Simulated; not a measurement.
**Turning moments in YGa₂Ni**

System: YGa₂Ni, an experimental structure (space group Cmcm); the cell holds 8 atoms. Source: COD entry 1523101; the sample's temperature and pressure aren't taken into account, and it need not be the stable phase.

```
CELL_PARAMETERS angstrom
2.06550 -5.02500 0.00000
2.06550 5.02500 0.00000
0.00000 0.00000 6.62000
ATOMIC_POSITIONS crystal
Ga 0.64400 0.35600 0.55600
Ga 0.35600 0.64400 0.05600
Ga 0.35600 0.64400 0.44400
Ga 0.64400 0.35600 0.94400
Ni 0.20900 0.79100 0.75000
Ni 0.79100 0.20900 0.25000
Y 0.92800 0.07200 0.75000
Y 0.07200 0.92800 0.25000
```

Site labels below count the atoms in this order, from 1.

All numbers below come from DFT, PBE, PAW, plane waves, scalar-relativistic in a development build ahead of 0.2.0.

```yaml
Plane-wave_cutoff: 420 eV
k-point_mesh: 4×4×2 (Γ-centred)
Occupations: Fermi–Dirac smearing, 0.1 eV
```

Site moments are integrals over atomic spheres and don't add up to the total.

Spins are non-collinear (locally collinear form of the functional); moments are vectors (x, y, z) in μB. Without spin–orbit coupling a common rotation of all moments costs nothing, so only their relative directions matter.

With 10 runs in all, an end need not be the lowest state of the cell.

The run was started with:
```sh
dft run input.yaml --threads 4 --pin off --max-ram 9216MiB --backend cpu --events-out ev --progress --plain --runs-dir out
```

Machine: 4 threads of Intel(R) Xeon(R) 6975P-C (Granite Rapids), on a shared host.

A converged run took 13 to 32 s.

```tsv
starting vectors	settings	outcome	final moments	F − F(lowest) (meV/atom)
Ni5 (0.00, 0.00, 2.00), Ni6 (0.00, 0.00, 2.00)	parallel moments along z	converged in 19 iterations	no moments	0.0
Ni5 (0.00, 0.00, 2.00), Ni6 (0.00, 0.00, -2.00)	opposed moments +- along z	converged in 19 iterations	no moments	0.0
Ni5 (2.00, 0.00, 0.00), Ni6 (-1.74, 0.98, 0.00)	flat spiral with wave vector (0 1 0) of the cell	converged in 19 iterations	no moments	0.0
Ni5 (2.00, 0.00, 0.00), Ni6 (1.03, 1.72, 0.00)	flat spiral with wave vector (2 0 0) of the cell	converged in 22 iterations	no moments	0.0
Ni5 (0.00, 0.00, 2.00), Ni6 (1.73, 0.00, -1.00)	two moments 120 degrees apart	converged in 19 iterations	no moments	0.0
Ni5 (0.58, 1.63, 1.00), Ni6 (1.63, 0.60, 1.00)	moments in random directions	converged in 19 iterations	no moments	0.0
Ni5 (1.15, 0.00, 1.64), Ni6 (1.15, 0.00, -1.64)	moments +- canted by 35 degrees	converged in 19 iterations	no moments	0.0
Ni5 (-0.77, 0.79, -1.67), Ni6 (-0.32, 1.68, -1.04)	moments in random directions	converged in 19 iterations	no moments	0.0
Ni5 (1.00, 0.00, 1.73), Ni6 (-1.00, 0.00, 1.73)	parallel moments fanned out by 30 degrees	converged in 20 iterations	no moments	0.0
Ni5 (1.03, -1.67, 0.37), Ni6 (-1.24, 1.35, -0.79)	moments in random directions, preconditioner LDOS	converged in 17 iterations	no moments	0.0
```

All converged runs end at the same energy, within 0.2 meV/atom.
